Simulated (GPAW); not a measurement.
Crystal: TaN.

```
Ta N
1.0
     0.00000    2.21132    2.21132
     2.21132    0.00000    2.21132
     2.21132    2.21132    0.00000
Ta N
1 1
Direct
  0.50000 0.50000 0.50000
  0.00000 0.00000 0.00000
```

The cell comes from a database or a generator and needn't be the stable form of this composition.

| Quantity | Value |
| --- | --- |
| Program | GPAW 26.7.0 |
| Task | relaxation of cell and atoms |
| Functional | RPBE |
| Dispersion | D4 |
| Potentials or basis | the program's PAW data sets (release 1.2.1) made for this functional |
| Cutoff | 800 eV |
| Basis | pw |
| k mesh | 10 × 10 × 10 |
| Occupations | fermi-dirac, width 0.05 eV |
| Spin | no spin polarisation |

At the start: pressure -6.8 GPa; volume 10.81 Å³/atom.

Problem. How do energy, volume and symmetry change on relaxing?

Solution. Over 9 steps the energy falls by 4.1 meV/atom and the volume is 10.59 Å³/atom (-2.0 %); space group Fm-3m (No. 225, to 0.05 Å).

Step by step:
```tsv
step	energy change (eV)	largest force (eV/Å)	pressure (GPa)	volume (Å³)
1	0.0000	0.0000	-6.77	21.63
2	-0.0047	0.0000	-4.63	21.48
3	-0.0081	0.0000	-0.88	21.23
4	-0.0051	0.0000	3.38	20.97
5	-0.0055	0.0000	3.09	20.99
6	-0.0061	0.0000	2.52	21.02
7	-0.0070	0.0000	1.76	21.07
8	-0.0076	0.0000	0.85	21.12
9	-0.0081	0.0000	-0.11	21.18
```

Final structure:
```yaml
crystal:
  lattice:
    - [-0.00001, 2.19616, 2.19616]
    - [2.19616, -0.00001, 2.19616]
    - [2.19616, 2.19616, -0.00001]
  atoms:
    - { symbol: Ta, position: [0.50000, 0.50000, 0.50000] }
    - { symbol: N, position: [0.00000, 0.00000, 0.00000] }
```

Caveat: the real-space grid changes only in steps as the cell moves; pairwise dispersion overbinds metals, which lowers pressure and volume.

Run time: the RPBE+D4 cell relaxation behind this (2 atoms in its input) took 4.9 min of wall time on one thread of Arm Neoverse V2. The host was shared with other jobs, which can slow a run.
